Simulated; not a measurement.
## Notes on ZnIn₂Te₄

```
In Zn Te
1.0
     0.00000    6.21707    0.00000
     6.21707    0.00000    0.00000
     3.10853    3.10853   -6.21504
In Zn Te
2 1 4
Cartesian
  3.1085 3.1085 0.0000
  3.1085 6.2171 -3.1075
  0.0000 0.0000 0.0000
  4.6628 4.6628 -4.6613
  1.5543 4.6628 -1.5538
  7.7713 7.7713 -4.6613
  4.6628 1.5543 -1.5538
```

Level: PBE, no spin polarisation; 420 eV; 5×5×5 Γ-centred mesh; fermi-dirac occupations (width 0.1 eV); the program, fixed geometry.

Stress: The pressure is 5.0 GPa (compression positive), so with the atoms held at these fractions the cell would first expand; the forces are large, so a full relaxation may end otherwise.
Electronic structure: The gap is 1.12 eV, direct at the points sampled.
Band edges: Within 0.7 eV of the edges, the states project mainly on Te p (93 %) below the gap and on Te p (31 %), In s (25 %) and Zn s (14 %) above it.
Forces: The largest is on Te4 (and as large on other atoms): 1.46 eV/Å, components (0.16, -1.44, 0.23). It makes 123° with the line to a nearest neighbour, In2 at 2.69 Å.
Charges: Bader charges in e: Zn +0.53, In +0.74, Te -0.50. In the mean In gives up most and Te takes most.

Origin: a database entry at a rescaled volume. Caveats: no spin-orbit coupling, which can shift this gap by tenths of an eV.

The run behind this (7 atoms in its input) needed 2.2 min (wall time) on one thread (processor not recorded). The program was a development build.
